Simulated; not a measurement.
**TaC: how well frozen cores do**

Does the method matter for TaC? The same cell, functional and mesh are run with full-potential LAPW, PAW with frozen cores and datasets made for this crystal.

Computed with an electronic-structure code (DFT PBE, scalar-relativistic, unless a step's input says otherwise).

**What is known from experiment.**

Rietveld refinement of X-ray data from a commercial powder gives $a = 4.4557 \pm 0.0001$ Å at room temperature [1]. A 150 nm sputtered (111) film on sapphire, annealed at 1600 °C, is slightly rhombohedral, with a cell angle of 89.7° [2]; this describes the supported film, not the bulk cubic phase.

Magnetic susceptibility places the superconducting transition at 10.3 K both in loose powder [1] and in a flux-grown single crystal [3]. An s-wave fit to the crystal's specific heat gives a lower 9.7 K [3]. A 3 nm epitaxial (111) film on 4H-SiC has its resistive transition at 9.1 K, which the source considers consistent with stoichiometric cubic TaC [4]. Carbon vacancies, common in this carbide, lower the transition temperature.

The normal-state electronic specific-heat coefficient is $3.1 \pm 0.8$ mJ mol$^{-1}$ K$^{-2}$ for pressed powder [1]. The crystal gives 2.21 mJ mol$^{-1}$ K$^{-2}$, from a fit that left the coefficient free in case part of the sample was not superconducting [3]. Electron-phonon coupling raises this coefficient above the bare band-structure value by a factor $1+\lambda$.

The coupling constant $\lambda$, derived from the McMillan formula with $\mu^* = 0.13$, is $0.65 \pm 0.03$ for the powder [1] and 0.986 for the crystal [3]. With nearly equal transition temperatures, the difference lies in the Debye temperatures used; the larger $\lambda$ rests on a resistive one that is unusually low for so stiff a carbide, and is therefore doubtful.

Sources

[1] "Superconductivity and topological aspects of the rock-salt carbides NbC and TaC" (2020, arXiv:2006.02321)
[2] "Designing low-cost TaC virtual substrates for $Al_xGa_{1-x}N$ epitaxy" (2022, arXiv:2208.11769)
[3] "Superconductivity in centrosymmetric topological superconductor candidate TaC" (2021, arXiv:2102.02003)
[4] "Bottom-up growth of monolayer honeycomb SiC" (2023, arXiv:2301.06498)

This is context; the session makes no direct comparison.

### 1 The structure to begin with

Symmetry: Fm-3m, No. 225, cubic system. The conventional cell has a = 4.454 Å, b = 4.454 Å, c = 4.454 Å, α = 90.00°, β = 90.00°, γ = 90.00°. Ta (site symmetry m-3m) is surrounded by 6 C at 2.23 Å. C (site symmetry m-3m) has 6 Ta at 2.23 Å as nearest neighbours.

Structure file:

```cif
data_structure
_symmetry_space_group_name_H-M 'Fm-3m'
_symmetry_Int_Tables_number 225
_cell_length_a 4.4540
_cell_length_b 4.4540
_cell_length_c 4.4540
_cell_angle_alpha 90.000
_cell_angle_beta 90.000
_cell_angle_gamma 90.000
_cell_volume 88.36
loop_
_atom_site_label
_atom_site_type_symbol
_atom_site_symmetry_multiplicity
_atom_site_Wyckoff_symbol
_atom_site_fract_x
_atom_site_fract_y
_atom_site_fract_z
_atom_site_occupancy
Ta1 Ta 4 a 0.00000 0.00000 0.00000 1
C1 C 4 b 0.50000 0.00000 0.00000 1
```

The file gives the conventional cell by its symmetry; the runs use the cell typed in the input.

The structure is an experimental refinement, used without relaxation.

Atoms are numbered in the order of the input: Ta1, C2.

### 2 Full-potential LAPW

Input file input.yaml:

```yaml
crystal:
  lattice:
    - [0.0, 2.227, 2.227]
    - [2.227, 0.0, 2.227]
    - [2.227, 2.227, 0.0]
  atoms:
    - { symbol: Ta, position: [0.0, 0.0, 0.0] }
    - { symbol: C, position: [0.5, 0.5, 0.5] }
kpoints:
  mp_grid: { grid: [16, 16, 16] }
  band_path:
    path:
      - [0.0, 0.0, 0.0]
      - [0.5, 0.0, 0.5]
      - [0.625, 0.25, 0.625]
      - [0.375, 0.375, 0.75]
      - [0.0, 0.0, 0.0]
      - [0.5, 0.5, 0.5]
      - [0.5, 0.25, 0.75]
      - [0.5, 0.0, 0.5]
    npoints: 8
scf:
  occupations: { method: fermi_dirac, width: 0.05 }
hamiltonian:
  xc: pbe
  pseudopotentials: { kind: all_electron, lapw: { basis_error: 0.001 } }
output:
  forces: true
  stress: true
  eigenvalues: true
  populations: true
  dos: { projected: true, de: 0.2, e_range: [-14, 8] }
```

Standard output:

```text
Ta: projections on atomic orbitals take those of the free atom 1s2 2s2 2p6 3s2 3p6 3d10 4s2 4p6 4d10 4f14 5s2 5p6 5d3 6s2, of charge +0.00 (hamiltonian.pseudopotentials.projection_atoms)
C: projections on atomic orbitals take those of the free atom 1s2 2s2 2p2, of charge +0.00 (hamiltonian.pseudopotentials.projection_atoms)
LAPW: plane waves up to 9.289 Å⁻¹, error target 1.0e-3 eV per atom; small_component_spin mean_spin; C in spheres of 0.914 Å, 6 of its electrons in bands, Dirac shells []; Ta in spheres of 1.313 Å, 43 of its electrons in bands, Dirac shells []
Engine: dft
Pseudopotentials: kind: all_electron
Pseudopotential: Ta, LAPW, valence charge 43, Koelling and Harmon's equation, gaussian nucleus
Pseudopotential: C, LAPW, valence charge 6, Koelling and Harmon's equation, gaussian nucleus
Functional definition: PBE
  parameter kappa = 0.804
  parameter beta = 0.06672455060314922
  exchange = pbe_x(kappa = kappa, mu = beta*pi^2/3)
  correlation = pbe_c(beta = beta)
Crystal: 2 atoms, lattice volume = 22.090 Å³
Basis set: ecut = 328.7693447192315 eV, 307 PW (Γ), exchange–correlation at level 2
Bands: 30, of which v1, the nominal top of the filled ones, is band 25 counted from 1 (24 counted from 0)
Symmetry: 48 space group operations
Space group: Fm-3m (ITA 225), of the structure as read, at distance tolerance 2.8e-5 Å
k-points: 145 of 4096
Non-local potential: Ta, projectors of the file, none
Non-local potential: C, projectors of the file, none
Initial density: superposition of atomic densities (chi_scale 0.1, normalization cell, long waves kept (reshape's long-wave potential 0.00 eV rms))
Initial wavefunctions: plane waves of lowest kinetic energy (no species holds an atomic orbital)
Functional: x = pbe(κ = 0.804, μ = 0.2195149727645171), c = pbe(β = 0.06672455060314922)
iter 1 solved again at ethr=1.13e-2 eV; its pass at ethr=1.00e-1 eV (dr2=5.55e0 eV) is discarded
SCF iter   1: F=—  HF=-425609.216578 eV  |F-HF|=—  |Δ(HF+E_count)|=         —  Δρ=1.39e-1  dr2=5.55e0  ethr=1.13e-2  ⟨swp⟩=2.0  Hψ=26214  notcnv=0
preconditioner: auto → Kerker (q_TF=auto, 3.116 Å⁻¹)  [metal: Δε(μ)=0.006 eV  Ē_g=23.334 eV  σ=0.050 eV  W_gap=0.03  n_scr=14 (ndim 8)  ℏωp=42.5 eV  f_vac=0.000  D(μ)=0.65/eV (n_scr^D=0)]
iter 2 solved again at ethr=6.31e-4 eV; its pass at ethr=1.13e-2 eV (dr2=3.09e-1 eV) is discarded
SCF iter   2: F=—  HF=-425607.199208 eV  |F-HF|=—  |Δ(HF+E_count)|=    2.02e0  Δρ=3.36e-2  dr2=3.09e-1  ethr=6.31e-4  ⟨swp⟩=2.0  Hψ=22078  notcnv=0
SCF iter   3: F=—  HF=-425607.183609 eV  |F-HF|=—  |Δ(HF+E_count)|=         —  Δρ=2.91e-2  dr2=2.55e-1  ethr=6.31e-4  ⟨swp⟩=2.0  Hψ=12553  notcnv=0
the basis was enlarged: its passes take 260.5 KiB over the memory plan, 1 of 1 planned eigensolver slots
SCF iter   4: F=—  HF=-425607.182042 eV  |F-HF|=—  |Δ(HF+E_count)|=   1.57e-3  Δρ=1.22e-2  dr2=4.37e-2  ethr=5.20e-4  ⟨swp⟩=2.0  Hψ=12091  notcnv=0
SCF iter   5: F=—  HF=-425607.156223 eV  |F-HF|=—  |Δ(HF+E_count)|=   2.58e-2  Δρ=3.02e-3  dr2=1.36e-3  ethr=8.91e-5  ⟨swp⟩=2.3  Hψ=13164  notcnv=0
SCF iter   6: F=—  HF=-425607.156620 eV  |F-HF|=—  |Δ(HF+E_count)|=   3.98e-4  Δρ=1.05e-3  dr2=2.97e-4  ethr=2.78e-6  ⟨swp⟩=2.0  Hψ=12719  notcnv=0
SCF iter   7: F=—  HF=-425607.156591 eV  |F-HF|=—  |Δ(HF+E_count)|=   2.96e-5  Δρ=3.43e-4  dr2=2.84e-5  ethr=6.06e-7  ⟨swp⟩=2.0  Hψ=12719  notcnv=0
SCF iter   8: F=—  HF=-425607.156592 eV  |F-HF|=—  |Δ(HF+E_count)|=   9.83e-7  Δρ=1.10e-4  dr2=2.76e-6  ethr=5.80e-8  ⟨swp⟩=2.0  Hψ=12719  notcnv=0
SCF iter   9: F=—  HF=-425607.156591 eV  |F-HF|=—  |Δ(HF+E_count)|=   9.43e-7  Δρ=4.20e-5  dr2=4.24e-7  ethr=5.63e-9  ⟨swp⟩=2.7  Hψ=13004  notcnv=0
SCF iter  10: F=-425607.156591 eV  HF=-425607.156591 eV  |F-HF|=7.74e-9  |Δ(HF+E_count)|=   5.70e-8  Δρ=9.44e-6  dr2=1.76e-8  ethr=8.65e-10  ⟨swp⟩=2.7  Hψ=13050  notcnv=0
SCF 1 converged in 10 iterations: F = -425607.156591 eV  dr2 = 1.76e-8
NSCF: frozen V_eff on 57 k-points
SCF converged after 10 iterations
Free energy (F): -425607.156591 eV
Harris-Foulkes:  -425607.156591 eV  (|F-HF|=7.74e-9)
Internal energy: -425607.153511 eV  (E = F + TS)
E sigma→0 (E₀):  -425607.155051 eV
Entropy (-TS):   -0.003079 eV (-1.540 meV/atom)
Fermi energy:    25.137219 eV
--- Per-component energies (eV) ---
  E_band       = -4543.972566
  E_kinetic    = 474970.864838
  E_xc         = -8771.900422
  E_electrostatic = -891806.117927  (all electrons and nuclei)
  E_smearing   = -0.003079  (= −TS)
  E_closure    = 0.000000  (closes the sum)
  E_atoms      = -425587.002380  (free atoms, spherical and without spin; not in F)
  Σ components = -425607.156591   (vs F -425607.156591, Δ=0.00e0)
  Basis errors (estimates in eV, not in F): energy 3.5e-4 per atom: plane waves 3.2e-4 (1.8e-4 summed), levels above the bands 8.2e-89, relativity 4.5e-8, radial functions 2.9e-5, core shells 2.0e-7; eigenvalues (radial functions only) 3.8e-6; not estimated: angular momenta, meshes, grids; target (lapw.basis_error) 1.0e-3; muffin-tin radii C 0.914 Å, Ta 1.313 Å
--- Forces (eV/Å), atoms counted from 1 ---
  atom   1  Ta    -0.00000000     0.00000000    -0.00000000
  atom   2  C      0.00000000    -0.00000000    -0.00000000
  max |Σ_I F_I| component: 1.91e-30 eV/Å
--- Stress (GPa, compression-positive) ---
        4.757108      -0.000000       0.000000
       -0.000000       4.757108       0.000000
        0.000000       0.000000       4.757108
  P = ⅓ Tr σ = 4.7571 GPa (47.571 kbar)
--- Band table (eV; the first three rows and the last of 145) ---
  k-point 0: bands = ["-370.9225", "-370.9225", "-370.9225", "-240.7199", "-192.4788", "-192.4788", "-192.4788", "-192.4746", "-192.4746", "-43.6049", "-9.8750", "-9.8750", "-9.8750", "4.6088", "4.6108", "4.6108", "4.6108", "4.6577", "4.6577", "4.6577", "10.3457", "23.8201", "23.8201", "23.8201", "24.6646", "24.6646", "24.6646", "25.8141", "25.8141", "31.7009"]
  k-point 1: bands = ["-370.9225", "-370.9225", "-370.9225", "-240.7199", "-192.4788", "-192.4788", "-192.4788", "-192.4746", "-192.4746", "-43.6032", "-9.9041", "-9.8779", "-9.8779", "4.6095", "4.6105", "4.6120", "4.6120", "4.6563", "4.6563", "4.6577", "10.4561", "23.2173", "23.5612", "23.5612", "24.3110", "24.3110", "25.0319", "26.6454", "26.6454", "31.9186"]
  k-point 2: bands = ["-370.9225", "-370.9225", "-370.9225", "-240.7199", "-192.4788", "-192.4788", "-192.4788", "-192.4746", "-192.4746", "-43.5981", "-9.9859", "-9.8862", "-9.8862", "4.6084", "4.6130", "4.6153", "4.6153", "4.6526", "4.6526", "4.6579", "10.7788", "22.1857", "22.6907", "22.6907", "24.4861", "24.4861", "25.4506", "27.9860", "27.9860", "32.4859"]
  k-point 144: bands = ["-370.9225", "-370.9225", "-370.9225", "-240.7199", "-192.4788", "-192.4788", "-192.4788", "-192.4746", "-192.4746", "-43.5428", "-10.3220", "-10.3220", "-10.1363", "4.6255", "4.6255", "4.6278", "4.6327", "4.6371", "4.6371", "4.6426", "13.3386", "19.8629", "20.1566", "20.1566", "26.7658", "26.7658", "29.2763", "30.1376", "31.5476", "37.6928"]
--- Löwdin populations: 2 sites ---
  site symbol       q [e]
     0     Ta     72.1761
     1      C      6.7741
  spilling = 0.000630 (of n_electrons = 79.000000)
```

Run time: 29 s. Hardware: 1 thread, shared host.

This run gives: pressure 4.76 GPa; no gap.

Levels at the path's labelled points, in eV from the Fermi level:

| point | band 22 | band 23 | band 24 | band 25 | band 26 | band 27 | band 28 |
| --- | --- | --- | --- | --- | --- | --- | --- |
| Γ | -1.32 | -1.32 | -1.32 | -0.47 | -0.47 | -0.47 | 0.68 |
| X | -4.61 | -4.53 | -1.75 | -1.75 | 2.64 | 4.13 | 4.13 |
| U | -5.89 | -4.88 | -3.82 | -0.60 | 3.18 | 4.01 | 6.31 |
| K | -5.89 | -4.88 | -3.82 | -0.60 | 3.18 | 4.01 | 6.31 |
| Γ | -1.32 | -1.32 | -1.32 | -0.47 | -0.47 | -0.47 | 0.68 |
| L | -8.72 | -5.47 | -5.47 | 2.75 | 2.75 | 3.72 | 5.35 |
| W | -5.27 | -4.98 | -4.98 | 1.63 | 1.63 | 4.14 | 5.00 |
| X | -4.61 | -4.53 | -1.75 | -1.75 | 2.64 | 4.13 | 4.13 |

States per cell in windows of 1 eV (zero at the Fermi level; grid of 0.20 eV, so sharp peaks spill over the borders):

| from | to | total | Ta 5d | C 2p |
| --- | --- | --- | --- | --- |
| -10 | -9 | 0.00 | 0.00 | 0.00 |
| -9 | -8 | 0.06 | 0.02 | 0.02 |
| -8 | -7 | 0.42 | 0.16 | 0.19 |
| -7 | -6 | 0.80 | 0.29 | 0.39 |
| -6 | -5 | 0.87 | 0.35 | 0.45 |
| -5 | -4 | 2.73 | 1.30 | 1.32 |
| -4 | -3 | 0.75 | 0.36 | 0.38 |
| -3 | -2 | 0.35 | 0.14 | 0.20 |
| -2 | -1 | 0.38 | 0.18 | 0.18 |
| -1 | 0 | 0.56 | 0.36 | 0.17 |
| 0 | 1 | 0.69 | 0.50 | 0.16 |
| 1 | 2 | 0.93 | 0.70 | 0.17 |
| 2 | 3 | 1.45 | 1.16 | 0.21 |
| 3 | 4 | 1.74 | 1.31 | 0.32 |
| 4 | 5 | 1.15 | 0.87 | 0.20 |

### 3 PAW with frozen cores

input.yaml: that of step 2 with these lines changed.

```diff
@@ -25,3 +25,3 @@
   xc: pbe
-  pseudopotentials: { kind: all_electron, lapw: { basis_error: 0.001 } }
+  pseudopotentials: { kind: paw }
 output:
@@ -30,3 +30,5 @@
   eigenvalues: true
+  efg: { contact_densities: true }
   populations: true
+  bader: true
   dos: { projected: true, de: 0.2, e_range: [-14, 8] }
```

Standard output (excerpt; [...] marks lines left out):

```text
Ta: output.efg is read without spin–orbit coupling, which moves field gradients at and beside such atoms by some per cent and up to a factor of two; PAW files take it under magnetization.noncollinear and magnetization.spin_orbit
[...]
Pseudopotentials: kind: paw
Pseudopotential: Ta, paw, valence charge 13, recommended cutoff 420 eV (normal)
Pseudopotential: C, paw, valence charge 4, recommended cutoff 420 eV (normal)
Functional definition: PBE
[...]
Crystal: 2 atoms, lattice volume = 22.090 Å³
Basis set: ecut = 420 eV, 411 PW (Γ), exchange–correlation on 48×48×48 points (8 copies of the dense FFT grid, shifted against one another)
Bands: 13, of which v1, the nominal top of the filled ones, is band 9 counted from 1 (8 counted from 0)
Symmetry: 48 space group operations
Space group: Fm-3m (ITA 225), of the structure as read, at distance tolerance 2.8e-5 Å
k-points: 145 of 4096
[...]
  P = ⅓ Tr σ = 4.8191 GPa (48.191 kbar)
--- PAW observables at the nuclei: V_zz in 10²¹ V/m², potentials from the cell's mean, atoms counted from 1 ---
  atom   1  Ta V_zz =    +0.000000   η = 0.0000   by run symmetry: forbidden
            electrostatic potential = -14500.428503 V   contact ρ = 8154445.847978 e/Å³
  atom   2  C  V_zz =    +0.000000   η = 0.0000   by run symmetry: forbidden
            electrostatic potential = -430.883026 V   contact ρ = 868.449128 e/Å³
--- Band table (eV; the first three rows and the last of 145) ---
  k-point 0: bands = ["-48.7054", "-14.9753", "-14.9753", "-14.9753", "5.2354", "18.7094", "18.7094", "18.7094", "19.5478", "19.5478", "19.5478", "20.7066", "20.7066"]
[...]
--- Löwdin populations: 2 sites ---
  site symbol       q [e]
     0     Ta     12.1405
     1      C      4.8035
  spilling = 0.003293 (of n_electrons = 17.000000)
--- Bader charges: 2 sites ---
  site symbol  charge [e]  shift [e]
     0     Ta      1.9103     0.0034
     1      C     -1.9103     0.0034
  estimated error of the sums over rays = 6.7e-4 e
```

Wall time 18 s (1 thread, shared host).

This run gives: pressure 4.82 GPa; no gap.

| atom | Bader charge (e) | basin volume (Å³) |
| --- | --- | --- |
| Ta1 | +1.91 | 10.90 |
| C2 | -1.91 | 11.19 |

### 4 Datasets made for this crystal

input.yaml: that of step 3 with these lines changed.

```diff
@@ -25,3 +25,3 @@
   xc: pbe
-  pseudopotentials: { kind: paw }
+  pseudopotentials: { kind: all_electron, datasets: crystal }
 output:
@@ -31,4 +31 @@
   efg: { contact_densities: true }
-  populations: true
-  bader: true
-  dos: { projected: true, de: 0.2, e_range: [-14, 8] }
```

Standard output (excerpt; [...] marks lines left out):

```text
[...]
band count auto-derived: 22 (N_el = 31.0; filled up to band 16; 20 by the electrons, moments and atoms)
Ta: output.efg is read without spin–orbit coupling, which moves field gradients at and beside such atoms by some per cent and up to a factor of two; PAW files take it under magnetization.noncollinear and magnetization.spin_orbit
[...]
Pseudopotentials: kind: all_electron
Pseudopotential: Ta, paw, valence charge 27, recommended cutoff 460 eV (normal), Koelling and Harmon's equation, gaussian nucleus
Pseudopotential: C, paw, valence charge 4, recommended cutoff 460 eV (normal), Koelling and Harmon's equation, gaussian nucleus
Functional definition: PBE
[...]
Crystal: 2 atoms, lattice volume = 22.090 Å³
Basis set: ecut = 460 eV, 531 PW (Γ), exchange–correlation on 48×48×48 points (8 copies of the dense FFT grid, shifted against one another)
[...]
  atom   1  Ta    -0.00000000     0.00000000     0.00000000
  atom   2  C      0.00000000     0.00000000     0.00000000
[...]
--- Stress (GPa, compression-positive) ---
        4.754802       0.000000       0.000000
        0.000000       4.754802      -0.000000
        0.000000       0.000000       4.754802
  P = ⅓ Tr σ = 4.7548 GPa (47.548 kbar)
--- PAW observables at the nuclei: V_zz in 10²¹ V/m², potentials from the cell's mean, atoms counted from 1 ---
  atom   1  Ta V_zz =    +0.000000   η = 0.0000   by run symmetry: forbidden
            electrostatic potential = -14500.259537 V   contact ρ = 8150585.478569 e/Å³
  atom   2  C  V_zz =    -0.000000   η = 0.0000   by run symmetry: forbidden
            electrostatic potential = -430.892995 V   contact ρ = 868.598470 e/Å³
--- Band table (eV; the first three rows and the last of 145) ---
  k-point 0: bands = ["-43.6049", "-9.8750", "-9.8750", "-9.8750", "4.6090", "4.6108", "4.6108", "4.6108", "4.6578", "4.6578", "4.6578", "10.3456", "23.8201", "23.8201", "23.8201", "24.6646", "24.6646", "24.6646", "25.8141", "25.8141"]
[...]
```

Wall time 23 s (1 thread, shared host).

Read from it: pressure 4.75 GPa; no gap.

```csv
atom,contact density (e/Å³)
Ta1,8150585
C2,868.5985
```

### 5 The methods compared

| method | pressure (GPa) | SCF cycles, all passes |
| --- | --- | --- |
| LAPW | 4.76 | 10 |
| PAW | 4.82 | 6 |
| crystal datasets | 4.75 | 10 |

### 6 Summary of results

| quantity | value |
| --- | --- |
| pressure | LAPW 4.76, PAW 4.82, crystal datasets 4.75 GPa |
| gap (LAPW) | none |
| Bader charges (PAW) | Ta1 +1.91, C2 -1.91 e |

What this shows: At this geometry the cell is under compression of 4.8 GPa, so it would expand if let go. With 49 electrons in the bands of a cell, and no spin, a band must be partly filled: it is a metal at this level. Within 0.3 eV of the Fermi level the largest projected share is Ta 5d (71 %). The projection holds only the free atom's occupied shells (Ta 6s, Ta 5d, C 2s, C 2p in this range). In pressure, PAW differs from LAPW by +0.06 GPa. The price, with the outputs that each input asks for: 29 s for LAPW against 18 s for PAW, about 1.6 to one. Spin-orbit coupling is left out, though the cell holds Ta; in elements this heavy it can shift bands and gaps by tenths of an eV.
